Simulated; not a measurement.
# LiPb across functionals

```xyz
2
Lattice="2.4935 1.4396 2.0627 -2.4935 1.4396 2.0627 0.0000 -2.8792 2.0627" Properties=species:S:1:pos:R:3 pbc="T T T"
Li    0.0000    0.0000    3.0940
Pb    0.0000    0.0000    0.0000
```

Atom numbers follow the list: Li1, Pb2.

Conventional cell: a = 4.987 Å, b = 4.987 Å, c = 6.188 Å, α = 90.00°, β = 90.00°, γ = 120.00°. Li (atom 1) is surrounded by 8 Pb at 3.06 to 3.09 Å. Pb (atom 2) is surrounded by 8 Li at 3.06 to 3.09 Å.

The cell is COD entry 1523130, as deposited and not checked against the literature; nothing was relaxed.

Spin–orbit coupling is left out, though it moves levels of the heavy atoms by tenths of an eV or more.

One fixed cell is solved with several functionals by all-electron LAPW, scalar-relativistically. A positive pressure means that the functional wants a larger cell.

Sampling and basis: a Γ-centred 10×10×10 k mesh, Fermi–Dirac smearing of 0.03 eV, basis error target 1 meV/atom, no spin polarisation.

| setting | P (GPa) | lowest level at Γ above −25 eV, from the valence-band top or, without a gap, the Fermi level (eV) |
| --- | --- | --- |
| PBE | 0.74 | -16.84 |
| LDA | -2.54 | -16.74 |
| PBEsol | ? | -16.78 |
| r²SCAN | -0.12 | ? |

What belongs in the row "r²SCAN", column "lowest level at Γ above −25 eV, from the valence-band top or, without a gap, the Fermi level (eV)"?

-17.52.

What belongs in the row "PBEsol", column "P (GPa)"?

-1.01.

Run times: 4 timed runs behind this (inputs of 2 atoms) took 5.6 to 17 s of wall time each, on one thread of AMD EPYC 9R45 (Zen 5), where recorded. Launch command: `dft run input.yaml --threads 1 --pin off --max-ram 2048MiB --backend cpu --events-out ev --progress --plain --runs-dir out`. Some hosts were shared, so the times are rough. The program was a development build.
